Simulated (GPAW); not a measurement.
The system is Se.

```xyz
3
Lattice="4.3662 0.0000 0.0000 -2.1831 3.7812 0.0000 0.0000 0.0000 4.9536" Properties=species:S:1:pos:R:3 pbc="T T T"
Se    1.6910    2.9289    0.0000
Se   -0.4921    0.8523    3.3024
Se    0.9841    0.0000    1.6512
```

| Quantity | Value |
| --- | --- |
| Program | GPAW 26.7.0 |
| Task | relaxation of cell and atoms |
| Functional | LDA |
| Potentials or basis | the program's PAW data sets (release 1.2.1) made for this functional |
| Cutoff | 600 eV |
| Basis | pw |
| k mesh | 7 × 7 × 6 |
| Occupations | fermi-dirac, width 0.05 eV |
| Spin | no spin polarisation |

At the start: pressure -1.2 GPa; volume 27.26 Å³/atom.

Task: How do energy, volume and symmetry change on relaxing?

Result: Over 11 steps the energy falls by 52.8 meV/atom and the volume is 22.94 Å³/atom (-15.9 %); space group P3_121 (No. 152, to 0.05 Å).

The path:
```csv
step,energy change (eV),largest force (eV/Å),pressure (GPa),volume (Å³)
1,0.0000,0.2396,-1.23,81.78
2,-0.0048,0.2158,-1.29,81.54
3,-0.1088,0.1865,-1.28,72.61
4,-0.1168,0.1937,-0.27,69.79
5,-0.1203,0.1702,-0.17,69.83
6,-0.1422,0.1925,1.29,69.57
7,-0.1456,0.1354,1.31,68.94
8,-0.1526,0.0522,0.97,68.40
9,-0.1579,0.0137,0.25,68.42
10,-0.1584,0.0132,0.00,68.71
11,-0.1585,0.0030,-0.01,68.81
```

Final structure:
```
CELL_PARAMETERS angstrom
3.93761 0.00000 0.00000
-1.96881 3.41007 0.00000
0.00000 0.00000 5.12441
ATOMIC_POSITIONS crystal
Se 0.74333 0.74333 0.00000
Se 0.00000 0.25667 0.66667
Se 0.25667 0.00000 0.33333
```

Caveat: the real-space grid changes only in steps as the cell moves; the volume moved by over 15 % at a fixed basis, so the end points are rough; the volume moved by -16 % from the deposited cell, more than functionals usually miss.

Timing: the LDA cell relaxation behind this (3 atoms in its input) took 11 min of wall time on one thread of Arm Neoverse V1. The host was shared, so the time is rough.
